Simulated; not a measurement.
SnAu: how the k-point mesh moves the results

Computed with DFT PBEsol, scalar-relativistic, plane waves, PAW.

```xyz
4
Lattice="4.3140 0.0000 0.0000 -2.1570 3.7360 0.0000 0.0000 0.0000 5.5120" Properties=species:S:1:pos:R:3 pbc="T T T"
Sn    0.0000    2.4907    1.3780
Sn    2.1570    1.2453    4.1340
Au    0.0000    0.0000    0.0000
Au    0.0000    0.0000    2.7560
```

- plane-wave cutoff: 420 eV
- occupation rule: Gaussian smearing, 0.1 eV
- spin treatment: unpolarised

The atoms stay fixed while the k-point mesh is varied. ΔE is the energy extrapolated to zero smearing, less that of the reference run (18×18×12). The cell isn't necessarily relaxed at this level. The meshes are Γ-centred. Spin–orbit coupling is left out. Pressure is positive in compression.

Times are rough; the reference took 73 s on 1 thread of Intel(R) Xeon(R) Processor @ 2.50GHz (Skylake/Cascade Lake), on a shared host, peak memory 0.83 GiB.

**Question.** One run gave ΔE = 57.8 meV/atom and P = 2.29 GPa. Which k-point mesh did it use, of 1×1×1, 3×3×1, 3×3×2, 6×6×4, 6×6×6, 12×12×6, 12×12×8, 12×12×10?

**Answer.** 3×3×2. All runs:

```csv
mesh,ΔE (meV/atom),P (GPa),irreducible points,wall time (s)
1×1×1,2468,15.20,1,2.2
3×3×1,518,0.32,3,2.6
3×3×2,57.8,2.29,6,3.5
6×6×4,3.07,1.48,21,7.6
6×6×6,3.40,1.79,28,7.8
12×12×6,0.69,1.34,76,22
12×12×8,-0.09,1.58,95,28
12×12×10,0.34,1.55,114,29
18×18×12,0.00,1.57,259,73
```